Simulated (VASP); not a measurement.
# NbH (I4/mmm) in VASP: a series of runs

One crystal, NbH, is run at these levels: PBEsol; tasks: single point.

All numbers are computed with VASP 6.6.1; they aren't measurements. Logs are shortened: lines on timing, memory, paths and dates and some standing lists are left out, and cuts for length are marked.

## Step 1: Starting point

The structure is tetragonal, space group I4/mmm (No. 139). Conventional cell: a = 3.162 Å, b = 3.162 Å, c = 4.100 Å, α = 90.00°, β = 90.00°, γ = 90.00°. Around Nb (site symmetry 4/mmm) lie 6 H at 2.05 to 2.24 Å. H (site symmetry 4/mmm) is surrounded by 6 Nb at 2.05 to 2.24 Å.

The cell comes from a database or a generator and needn't be the stable form of this composition.

## Step 2: Single point, PBEsol

Input file INCAR:

```
SYSTEM = NbH
  ALGO = Fast
  EDIFF = 1E-6
  ENCUT = 520
  GGA = PS
  ISIF = 2
  ISMEAR = 0
  LASPH = .TRUE.
  LCHARG = .FALSE.
  LREAL = .FALSE.
  LWAVE = .FALSE.
  NBANDS = 14
  NELM = 100
  PREC = Accurate
  SIGMA = 0.15
```

Input file KPOINTS:

```
k-points
0
G
  22 22 22
  0 0 0
```

Input file POSCAR:

```
NbH
1.0
   -1.5810406927      1.5810406927      2.0499050750
    1.5810406927     -1.5810406927      2.0499050750
    1.5810406927      1.5810406927     -2.0499050750
Nb H
1 1
Direct
    0.0000000000      0.0000000000      0.0000000000
    0.5000000000      0.5000000000      0.0000000000
```

Potentials or basis: VASP PAW PBE potentials, release 64 (Nb_sv, H).

On the command line:

```sh
cat potpaw_PBE.64/Nb_sv/POTCAR potpaw_PBE.64/H/POTCAR > POTCAR
mpirun -np 1 vasp_std > vasp.out
```

OUTCAR:

```text
SYSTEM = NbH
   EDIFF = 1E-6
   ENCUT = 520
   GGA = PS
   ISIF = 2
   ISMEAR = 0
   LASPH = .TRUE.
   LREAL = .FALSE.
   NELM = 100
   PREC = Accurate

 ion  position               nearest neighbor table
   1  0.000  0.000  0.000-
   2  0.500  0.500  0.000-

  LATTYP: Found a body centered tetragonal cell.
 ALAT       =     3.1620813854
 C/A-ratio  =     1.2965542788

  Lattice vectors:

 A1 = (  -1.5810406927,   1.5810406927,   2.0499050750)
 A2 = (   1.5810406927,  -1.5810406927,   2.0499050750)
 A3 = (   1.5810406927,   1.5810406927,  -2.0499050750)

Analysis of symmetry for initial positions (statically):
=====================================================================
 Subroutine PRICEL returns:
 Original cell was already a primitive cell.

 Routine SETGRP: Setting up the symmetry group for a
 body centered tetragonal supercell.

 Subroutine GETGRP returns: Found 16 space group operations
 (whereof 16 operations were pure point group operations)
 out of a pool of 16 trial point group operations.

The static configuration has the point symmetry D_4h.

Analysis of symmetry for dynamics (positions and initial velocities):
=====================================================================
 Subroutine PRICEL returns:
 Original cell was already a primitive cell.

 Routine SETGRP: Setting up the symmetry group for a
 body centered tetragonal supercell.

 Subroutine GETGRP returns: Found 16 space group operations
 (whereof 16 operations were pure point group operations)
 out of a pool of 16 trial point group operations.

The dynamic configuration has the point symmetry D_4h.

 Subroutine INISYM returns: Found 16 space group operations
 (whereof 16 operations are pure point group operations),
 and found     1 'primitive' translations

----------------------------------------------------------------------------------------

                                     Primitive cell

  volume of cell :      20.4965

  direct lattice vectors                    reciprocal lattice vectors
    -1.581040693  1.581040693  2.049905075     0.000000000  0.316247395  0.243913733
     1.581040693 -1.581040693  2.049905075     0.316247395  0.000000000  0.243913733
     1.581040693  1.581040693 -2.049905075     0.316247395  0.316247395  0.000000000

  length of vectors
     3.033395813  3.033395813  3.033395813     0.399382428  0.399382428  0.447241355

  position of ions in fractional coordinates (direct lattice)
     0.000000000  0.000000000  0.000000000
     0.500000000  0.500000000  0.000000000

  ion indices of the primitive-cell ions
   primitive index   ion index
                 1           1
                 2           2

----------------------------------------------------------------------------------------

 KPOINTS: k-points

Automatic generation of k-mesh.
 Grid dimensions read from file:
 generate k-points for:   22   22   22

 Generating k-lattice:

  Cartesian coordinates                     Fractional coordinates (reciprocal lattice)
     0.000000000  0.014374882  0.011086988     0.045454545 -0.000000000  0.000000000
     0.014374882  0.000000000  0.011086988    -0.000000000  0.045454545  0.000000000
     0.014374882  0.014374882  0.000000000     0.000000000  0.000000000  0.045454545

  Length of vectors
     0.018153747  0.018153747  0.020329152

  Shift w.r.t. Gamma in fractional coordinates (k-lattice)
     0.000000000  0.000000000  0.000000000

 Subroutine IBZKPT returns following result:
 ===========================================

 Found    834 irreducible k-points:

 Following reciprocal coordinates:
            Coordinates               Weight
  0.000000  0.000000  0.000000      1.000000
  0.045455  0.000000 -0.000000      8.000000
  0.090909  0.000000 -0.000000      8.000000
  0.136364  0.000000  0.000000      8.000000
  0.181818  0.000000 -0.000000      8.000000
  0.227273  0.000000 -0.000000      8.000000
[... 16 lines left out ...]
  0.500000  0.045455  0.000000     16.000000
 -0.454545  0.045455  0.000000     16.000000
 [... further k-points ...]
   k-points           NKPTS =    834   k-points in BZ     NKDIM =    834   number of bands    NBANDS=     14
   number of dos      NEDOS =    301   number of ions     NIONS =      2
   total plane-waves  NPLWV =  13824
   dimension x,y,z NGX =    24 NGY =   24 NGZ =   24
   dimension x,y,z NGXF=    48 NGYF=   48 NGZF=   48
   ions per type =               1   1
   NGX,Y,Z   is equivalent  to a cutoff of  13.15, 13.15, 13.15 a.u.
   NGXF,Y,Z  is equivalent  to a cutoff of  26.31, 26.31, 26.31 a.u.
 SYSTEM =  NbH
   PREC   = accura    normal or accurate (medium, high low for compatibility)
   ISTART =      0    job   : 0-new  1-cont  2-samecut
   ICHARG =      2    charge: 1-file 2-atom 10-const
   ISPIN  =      1    spin polarized calculation?
   LNONCOLLINEAR =      F non collinear calculations
   LSORBIT =      F    spin-orbit coupling
   LASPH  =      T    aspherical Exc in radial PAW
   ENCUT  =  520.0 eV  38.22 Ry    6.18 a.u.   5.64  5.64  5.64*2*pi/ulx,y,z
   NELM   =    100;   NELMIN=  2; NELMDL= -5     # of ELM steps
   EDIFF  = 0.1E-05   stopping-criterion for ELM
   LREAL  =      F    real-space projection
   EDIFFG = 0.1E-04   stopping-criterion for IOM
   NSW    =      0    number of steps for IOM
   IBRION =     -1    ionic relax: 0-MD 1-quasi-New 2-CG
   NFREE  =      0    steps in history (QN), initial steepest desc. (CG)
   ISIF   =      2    stress and relaxation
   ISYM   =      2    0-nonsym 1-usesym 2-fastsym
   POTIM  = 0.5000    time-step for ionic-motion
   TEBEG  =    0.0;   TEEND  =   0.0 temperature during run
   PSTRESS=    0.0 pullay stress
   NELECT =      14.0000    total number of electrons
   NUPDOWN=      -1.0000    fix difference up-down
   EMIN   =  10.00;   EMAX   =-10.00  energy-range for DOS
   EFERMI =   0.00;   METHOD = LEGACY
   ISMEAR =     0;   SIGMA  =   0.15  broadening in eV -4-tet -1-fermi 0-gaus
   EFERMI_NEDOS =   21; number of points for ismear=-14 and -15
   IALGO  =     68    algorithm
   IMIX   =      4    mixing-type and parameters
     AMIX     =   0.40;   BMIX     =  1.00
     AMIX_MAG =   1.60;   BMIX_MAG =  1.00
  volume/ion in A,a.u.               =      10.25        69.16
  Fermi-wavevector in a.u.,A,eV,Ry     =   1.441753  2.724518 28.281778  2.078652
  Thomas-Fermi vector in A             =   2.560350
   LORBIT       =      0    0 simple, 1 ext, 2 COOP (PROOUT), +10 PAW based schemes
   GGA     = PS    functional components
   LHFCALC =     F    Hartree Fock is set to
   AEXX    =    0.0000 exact exchange contribution
   IVDW    =     0    specifies the selected vdW correction
   LEPSILON=     F    determine dielectric tensor
   LRPA    =     F    only Hartree local field effects (RPA)
 non-spin polarized calculation
 RMM-DIIS sequential band-by-band and
 Gauss-broadening in eV      SIGMA  =   0.15
  energy-cutoff  :      520.00
  volume of cell :       20.50
 maximum number of plane-waves:       568
   NGX = 11   NGY = 11   NGZ = 11

 number of electron      14.0000000 magnetization

 Free energy of the ion-electron system (eV)
  ---------------------------------------------------
  ext. energy  EPLUGINS =         0.00000000
  ---------------------------------------------------
  free energy    TOTEN  =       -14.61688465 eV

  energy without entropy =      -14.60368544  energy(sigma->0) =      -14.61028505

 E-fermi :  10.7802     XC(G=0): -12.5276

 val. band max:       10.7728048450   @ k =   0.3636   0.0455   0.0455
 cond. band min:      10.7822824267   @ k =  -0.4091   0.4091   0.0909
 fundamental gap:      0.0094775817
 Fermi energy:        10.7801912528

 k-point     1 :       0.0000    0.0000    0.0000
  band No.  band energies     occupation
      1     -44.1146      2.00000
      2     -19.7052      2.00000
      3     -19.6954      2.00000
      4     -19.6954      2.00000
      5       1.3149      2.00000
      6      10.3053      1.99999
      7      10.3053      1.99999
      8      11.1996      0.00008
      9      12.1654      0.00000
     10      12.9587      0.00000
     11      20.1956      0.00000
     12      22.1303      0.00000
     13      23.5861      0.00000
     14      23.5861      0.00000

 k-point     2 :       0.0455    0.0000   -0.0000
  band No.  band energies     occupation
      1     -44.1117      2.00000
      2     -19.7220      2.00000
      3     -19.7013      2.00000
      4     -19.6991      2.00000
      5       1.3796      2.00000
      6      10.2857      2.00000
      7      10.3354      1.99997
      8      11.1892      0.00012
      9      12.1398      0.00000
     10      12.9129      0.00000
     11      19.8819      0.00000
     12      22.2716      0.00000
     13      23.7205      0.00000
     14      23.8674      0.00000

 k-point     3 :       0.0909    0.0000   -0.0000
  band No.  band energies     occupation
      1     -44.1032      2.00000
      2     -19.7831      2.00000
      3     -19.7097      2.00000
      4     -19.7060      2.00000
      5       1.5702      2.00000
      6      10.2014      2.00000
      7      10.4100      1.99952
      8      11.1803      0.00016
      9      12.0859      0.00000
     10      12.7983      0.00000
     11      19.1890      0.00000
     12      22.6723      0.00000
     13      24.1133      0.00000
     14      24.5084      0.00000
[... 324 lines left out ...]
 k-point    23 :       0.5000    0.0455    0.0000
  band No.  band energies     occupation
      1     -43.9691      2.00000
      2     -20.6788      2.00000
      3     -19.8808      2.00000
      4     -19.7729      2.00000
      5       5.8908      2.00000
      6       6.6479      2.00000
      7       9.6032      2.00000
      8      10.5700      1.95253
      9      14.3023      0.00000
     10      14.9035      0.00000
     11      18.4029      0.00000
     12      19.4731      0.00000
     13      25.9008      0.00000
     14      26.8817      0.00000

 k-point    24 :      -0.4545    0.0455    0.0000
  band No.  band energies     occupation
      1     -43.9743      2.00000
      2     -20.6458      2.00000
      3     -19.8728      2.00000
      4     -19.7729      2.00000
      5       5.4229      2.00000
      6       7.0631      2.00000
      7       9.6426      2.00000
      8      10.6422      1.80689
      9      14.2227      0.00000
     10      14.6619      0.00000
     11      17.7736      0.00000
     12      20.3778      0.00000
     13      26.3121      0.00000
     14      27.1501      0.00000

 [... further k-points ...]

------------------------ aborting loop because EDIFF is reached ----------------------------------------

  FORCE on cell =-STRESS in cart. coord.  units (eV):
  Direction    XX          YY          ZZ          XY          YZ          ZX
  --------------------------------------------------------------------------------------
  -------------------------------------------------------------------------------------
  Total       -0.9436235     -0.9436235     -1.3145892      0.0000000      0.0000000     -0.0000000
  in kB      -73.7614594    -73.7614594   -102.7592237      0.0000000      0.0000000     -0.0000000
  external PRESSURE =     -83.4273808 kB  Pullay stress =       0.0000000 kB

 VOLUME and BASIS-vectors are now :
 -----------------------------------------------------------------------------
  energy-cutoff  :      520.00
  volume of cell :       20.50
      direct lattice vectors                 reciprocal lattice vectors
    -1.581040693  1.581040693  2.049905075     0.000000000  0.316247395  0.243913733
     1.581040693 -1.581040693  2.049905075     0.316247395  0.000000000  0.243913733
     1.581040693  1.581040693 -2.049905075     0.316247395  0.316247395  0.000000000

 POSITION                                       TOTAL-FORCE (eV/Angst)
 -----------------------------------------------------------------------------------
      0.00000      0.00000      0.00000         0.000000     -0.000000      0.000000
      0.00000      0.00000      2.04991        -0.000000      0.000000     -0.000000
 -----------------------------------------------------------------------------------
    total drift:                               -0.000000      0.000000     -0.000000

  FREE ENERGIE OF THE ION-ELECTRON SYSTEM (eV)
  ---------------------------------------------------
  free  energy   TOTEN  =       -14.6168846532 eV

  energy  without entropy=      -14.6036854448  energy(sigma->0) =      -14.61028505
```

Run time: 2.2 min. Hardware: 1 thread of Intel Xeon 6975P-C (Granite Rapids), shared host; peak memory 0.34 GiB.

What came out:

| Item | Value |
| --- | --- |
| Free energy | -14.6169 eV |
| Pressure | -8.3 GPa |
| Band gap on the k mesh | none (metal or under the smearing width) |

Caveat: the PAW data sets were made with another functional, which shifts forces and pressure a little.

## Step 3: Single point, PBEsol

Input file INCAR:

```
SYSTEM = NbH
PREC = Accurate
ENCUT = 520
EDIFF = 1E-6
ISMEAR = 0
SIGMA = 0.15
LREAL = .FALSE.
LASPH = .TRUE.
NELM = 100
ALGO = Fast
ISIF = 2
LWAVE = .FALSE.
LCHARG = .FALSE.
GGA = PS
NBANDS = 14
```

Input file KPOINTS:

```
Automatic mesh
0
G
  22 22 22
  0 0 0
```

Input file POSCAR:

```
NbH
1.0
   -1.6964191735      1.6964191735      1.7805472450
    1.6964191735     -1.6964191735      1.7805472450
    1.6964191735      1.6964191735     -1.7805472450
Nb H
1 1
Direct
    0.0000000000      0.0000000000      0.0000000000
    0.5000000000      0.5000000000      0.0000000000
```

Potentials or basis: VASP PAW PBE potentials, release 64 (Nb_sv, H).

On the command line:

```sh
cat potpaw_PBE.64/Nb_sv/POTCAR potpaw_PBE.64/H/POTCAR > POTCAR
mpirun -np 1 vasp_std > vasp.out
```

OUTCAR:

```text
SYSTEM = NbH
   PREC = Accurate
   ENCUT = 520
   EDIFF = 1E-6
   ISMEAR = 0
   LREAL = .FALSE.
   LASPH = .TRUE.
   NELM = 100
   ISIF = 2
   GGA = PS

 ion  position               nearest neighbor table
   1  0.000  0.000  0.000-   2 1.78   2 1.78
   2  0.500  0.500  0.000-   1 1.78   1 1.78

  LATTYP: Found a body centered tetragonal cell.
 ALAT       =     3.3928383470
 C/A-ratio  =     1.0495915590

  Lattice vectors:

 A1 = (  -1.6964191735,   1.6964191735,   1.7805472450)
[... 596 lines left out ...]
------------------------ aborting loop because EDIFF is reached ----------------------------------------

  FORCE on cell =-STRESS in cart. coord.  units (eV):
  Direction    XX          YY          ZZ          XY          YZ          ZX
  --------------------------------------------------------------------------------------
  -------------------------------------------------------------------------------------
  Total       -1.9336907     -1.9336907      3.1089739      0.0000000      0.0000000      0.0000000
  in kB     -151.1533429   -151.1533429    243.0232475      0.0000000      0.0000000      0.0000000
  external PRESSURE =     -19.7611461 kB  Pullay stress =       0.0000000 kB

 VOLUME and BASIS-vectors are now :
 -----------------------------------------------------------------------------
  energy-cutoff  :      520.00
  volume of cell :       20.50
      direct lattice vectors                 reciprocal lattice vectors
    -1.696419174  1.696419174  1.780547245     0.000000000  0.294738475  0.280812543
     1.696419174 -1.696419174  1.780547245     0.294738475  0.000000000  0.280812543
     1.696419174  1.696419174 -1.780547245     0.294738475  0.294738475  0.000000000

 POSITION                                       TOTAL-FORCE (eV/Angst)
 -----------------------------------------------------------------------------------
      0.00000      0.00000      0.00000        -0.000000      0.000000      0.000000
      0.00000      0.00000      1.78055         0.000000     -0.000000      0.000000
 -----------------------------------------------------------------------------------
    total drift:                               -0.000000      0.000000     -0.000000

  FREE ENERGIE OF THE ION-ELECTRON SYSTEM (eV)
  ---------------------------------------------------
  free  energy   TOTEN  =       -14.4071450924 eV

  energy  without entropy=      -14.3983292445  energy(sigma->0) =      -14.40273717
```

stdout:

```text
POSCAR found type information on POSCAR NbH
 POSCAR found :  2 types and       2 ions
 scaLAPACK will be used
 -----------------------------------------------------------------------------
|                                                                             |
|                                                                             |
|     You enforced a specific xc type in the INCAR file but a different       |
|     I HOPE YOU KNOW WHAT YOU ARE DOING!                                     |
|                                                                             |
 -----------------------------------------------------------------------------

 LDA part: xc-table for (Slater+PW92), standard interpolation
 POSCAR, INCAR and KPOINTS ok, starting setup
 FFT: planning ... GRIDC
 FFT: planning ... GRID_SOFT
 FFT: planning ... GRID
 WAVECAR not read
 entering main loop
WARNING in EDDRMM: call to ZHEGV failed, returncode =   8  4     11
WARNING in EDDRMM: call to ZHEGV failed, returncode =   6  3     14
WARNING in EDDRMM: call to ZHEGV failed, returncode =   8  4     13
WARNING in EDDRMM: call to ZHEGV failed, returncode =   6  3     11
WARNING in EDDRMM: call to ZHEGV failed, returncode =   8  4     11
WARNING in EDDRMM: call to ZHEGV failed, returncode =   8  4     12
WARNING in EDDRMM: call to ZHEGV failed, returncode =   6  3      7
WARNING in EDDRMM: call to ZHEGV failed, returncode =   6  3     13
WARNING in EDDRMM: call to ZHEGV failed, returncode =   6  3      6
WARNING in EDDRMM: call to ZHEGV failed, returncode =   6  3     12
WARNING in EDDRMM: call to ZHEGV failed, returncode =   6  3     10
WARNING in EDDRMM: call to ZHEGV failed, returncode =   8  4      9
```

It took 1.8 min on 1 thread of Intel Xeon 6975P-C (Granite Rapids), shared host; peak memory 0.34 GiB.

Results:

```
Free energy            : -14.4071 eV
Pressure               : -2.0 GPa
Band gap on the k mesh : none (metal or under the smearing width)
```

Stress tensor (GPa, compression positive):
```
-15.12   0.00   0.00
  0.00 -15.12   0.00
  0.00   0.00  24.30
```

Caveat: the PAW data sets were made with another functional, which shifts forces and pressure a little.

[end of part 1 of 2]
